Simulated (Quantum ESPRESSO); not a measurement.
BiO:

```
CELL_PARAMETERS angstrom
1.99990 1.15464 3.12233
-1.99990 1.15464 3.12233
0.00000 -2.30928 3.12233
ATOMIC_POSITIONS crystal
Bi 0.00727 0.00727 0.00727
O 0.26773 0.26773 0.26773
```

The cell comes from a database or a generator and needn't be the stable form of this composition.

Base run:

| Item | Value |
| --- | --- |
| Program | Quantum ESPRESSO 7.5 |
| Functional | PBE |
| Potentials or basis | SSSP 1.3 efficiency PBE |
| Cutoff | 748 eV |
| Density cutoff | 5987 eV |
| k mesh | 8 × 8 × 8 |
| Occupations | fermi-dirac, width 0.05 eV |
| Spin | no spin polarisation |

Its results: band gap on the k mesh none (metal or under the smearing width); pressure 0.2 GPa; largest force 0.015 eV/Å.

Q: The run is repeated on the same cell with these changes: functional from PBE to LDA; potentials or basis from SSSP 1.3 efficiency PBE to PseudoDojo 0.4.1 SR LDA standard; cutoff from 748 eV to 1143 eV; density cutoff from 5987 eV to 4572 eV. What comes out?

A: Band gap on the k mesh none (metal or under the smearing width); pressure -4.8 GPa; largest force 0.044 eV/Å.

Caveats: spin-orbit coupling is left out, which moves the levels of the heavy elements; an odd number of electrons without spin polarisation forces a metal; a magnetic or distorted state may lie lower.

Wall times with 2 atoms in the input: PBE single point, 21 s; LDA band structure, 68 s. They ran on 2 MPI ranks of AMD EPYC 7R43 (Zen 3). The times give a sense of scale, and aren't a controlled comparison. The hosts were shared, so the times are rough.
